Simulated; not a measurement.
## Sr2Si: ⁸⁷Sr NMR of the central transition

Cell: a COD entry, its atoms then relaxed with PBE in this cell.

Space group Pnma (No. 62); a = 8.1300, b = 5.1600, c = 9.5400 Å.

| site | Wyckoff | site symmetry | x | y | z |
| --- | --- | --- | --- | --- | --- |
| Sr1 | 4c | .m. | 0.8493 | 0.2500 | 0.0781 |
| Sr5 | 4c | .m. | 0.9807 | 0.2500 | 0.6740 |
| Si | 4c | .m. | 0.2465 | 0.2500 | 0.1016 |

One atom of each set is listed.

All values are calculated (DFT, PBE, plane waves and PAW, scalar-relativistic, 420 eV cutoff, Γ-centred 4×6×3 k-points, Fermi–Dirac smearing 0.02 eV), not measured.

⁸⁷Sr has I = 9/2 and Q = 305.0 mb (Pyykkö 2018); at 21.1 T its Larmor frequency is ν₀ = 39.1 MHz. Only the quadrupole interaction is simulated: positions count from each site's isotropic chemical shift, and J coupling is left out, as are shift anisotropy and dipolar coupling, which fast spinning averages.

Task: Give C_Q, η, the quadrupolar product P_Q = |C_Q|(1 + η²/3)^½, the second-order isotropic shift and the breadth of the pattern (fast magic-angle spinning) for each Sr site.

Result: 

```csv
site,first shell,C_Q (MHz),η,P_Q (MHz),δ_QIS (ppm),breadth (kHz)
Sr1,4 Si at 3.17–3.24 Å,20.4,0.19,20.5,-384,33.8
Sr5,"3 Si at 3.25–3.47 Å; also 5 Sr at 3.76–3.84 Å, 2 Si at 3.83 Å",16.8,0.54,17.6,-282,25.6
```

δ_QIS = −(ν_Q²/30ν₀²)[I(I+1) − 3/4](1 + η²/3) × 10⁶ ppm with ν_Q = 3|C_Q|/[2I(2I−1)]; it falls as 1/B₀² in ppm, and the breadth as 1/B₀ in kHz.

The broadest static pattern spans 90 kHz. The table holds for spinning faster than that; slower spinning leaves sidebands.

Without spin–orbit coupling (the program notes it for Sr) the gradients can shift by some per cent, and by up to a factor of two, as the program warns. With a gap of 0.4 eV on this mesh, the gradients can still move by some per cent as the k-mesh gets denser.

The run behind this (12 atoms in its input) took 1.8 min of wall time on one thread of Intel Xeon Platinum 8259CL (Skylake/Cascade Lake). Command: `dft run input.yaml --threads 1 --pin off --max-ram 2560MiB --backend cpu --events-out ev --progress --plain --runs-dir out`. The host was shared, and the program was a development build.
